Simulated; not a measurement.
**Gradients in ZrSnF6 at several cell volumes**

Reference cell: a measured structure from the Crystallography Open Database (COD), ions relaxed with PBE at fixed cell.

Space group P2/c (No. 13); a = 6.6119, b = 5.2503, c = 7.3928 Å, β = 120.40°.

| site | Wyckoff | site symmetry | x | y | z |
| --- | --- | --- | --- | --- | --- |
| Zr | 2e | 2 | 0.0000 | 0.5187 | 0.7500 |
| Sn | 2f | 2 | 0.5000 | 0.9783 | 0.2500 |
| F5 | 4g | 1 | 0.2364 | 0.8036 | 0.9144 |
| F9 | 4g | 1 | 0.1155 | 0.3126 | 0.0327 |
| F13 | 4g | 1 | 0.3019 | 0.3215 | 0.8104 |

One atom of each set is listed.

Method: Kohn–Sham DFT, PBE, plane waves and PAW, scalar-relativistic, 420 eV cutoff, Γ-centred 4×4×4 k-points, Fermi–Dirac smearing 0.02 eV.

The cell is scaled uniformly, and the ions relax again at each size.

(1) How do the gradients (10²¹ V/m²) respond?

Isomer shifts (mm/s, Sn against SnO₂, from the density at the nucleus and a line fitted to measured compounds, good to about 0.1 mm/s) along the series: Sn: 4.32, 4.30, 4.29.

Without spin–orbit coupling (the program notes it for Sn and Zr) the gradients can shift by some per cent, and by up to a factor of two, as the program warns.

Answers

(1) 

| V/V₀ | Zr V_zz (η) | Sn V_zz (η) | F5 V_zz (η) | F9 V_zz (η) | F13 V_zz (η) |
| --- | --- | --- | --- | --- | --- |
| 0.99 | -4.91 (0.23) | -8.10 (0.30) | 7.60 (0.37) | 5.93 (0.87) | 9.77 (0.17) |
| 1.00 | -5.01 (0.20) | -8.11 (0.34) | 7.64 (0.36) | 6.04 (0.84) | 9.84 (0.16) |
| 1.01 | -5.15 (0.19) | -8.18 (0.38) | 7.68 (0.35) | 6.15 (0.81) | 9.92 (0.16) |

Logarithmic slopes d ln|V_zz|/d ln V over the series: Zr 2.4, Sn 0.4, F5 0.5, F9 1.8, F13 0.8. Point charges on a uniformly scaled lattice would give −1; atoms that shift within the cell as it changes, and charge that moves in the bonds, make the difference.

Time and hardware: 3 timed runs behind this (inputs of 16 atoms) took 39 to 62 s of wall time each, on one thread of AMD EPYC 9R45 (Zen 5). Launch command: `dft run input.yaml --threads 1 --pin off --max-ram 3072MiB --backend cpu --events-out ev --progress --plain --runs-dir out`. The hosts were shared, so the times are rough. The program was a development build.
